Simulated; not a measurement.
FeAgO2:

```
CELL_PARAMETERS angstrom
1.51955 0.87731 6.19667
-1.51955 0.87731 6.19667
0.00000 -1.75463 6.19667
ATOMIC_POSITIONS crystal
Ag 0.00000 0.00000 0.00000
Fe 0.50000 0.50000 0.50000
O 0.88880 0.88880 0.88880
O 0.11120 0.11120 0.11120
```

Base run:

* Program: an electronic-structure code
* Functional: BLYP
* Potentials or basis: built-in PAW
* Cutoff: 420 eV (not typed: the program's choice for these potentials)
* k mesh: 10 × 10 × 10
* Occupations: fermi-dirac, width 0.05 eV
* Spin: collinear spin, ferromagnetic start
* Starting moments: [0.0, 3.0, 0.0, 0.0] μB

Its results: band gap on the k mesh none (metal or under the smearing width); pressure -5.9 GPa; net moment 1.01 μB per cell; site moments Ag -0.00; Fe +0.95; O -0.01 μB; largest force 1.663 eV/Å.

Task: The run is repeated on the same cell with these changes: functional from BLYP to revPBE. What comes out?

Result: Band gap on the k mesh none (metal or under the smearing width); pressure 7.9 GPa; net moment 4.82 μB per cell; site moments Ag +0.05; Fe +3.73; O +0.31 μB; largest force 0.086 eV/Å.

Caveats: a cell with one magnetic atom can't hold antiferromagnetic order, which such compounds often take; semilocal functionals often make such compounds metallic where correlation or magnetic order opens a gap, which also shifts bond lengths; the PAW data sets come from PBE, with cores solved anew for the run's functional, which leaves a small shift of forces and pressure; forces of over 1 eV/Å show positions far from the minimum, so gaps and moduli don't describe the material at rest (some runs).

Wall-clock times with 4 atoms in the input: revPBE band structure, 7.2 s; BLYP band structure, 38 s. They ran on 2 threads of AMD EPYC 9R45 (Zen 5). Launch command: `dft run input.yaml --threads 2 --pin off --max-ram 5632MiB --backend cpu --events-out ev --progress --plain --runs-dir out`. This isn't a like-for-like benchmark. The hosts were shared with other jobs. The program was a development build.
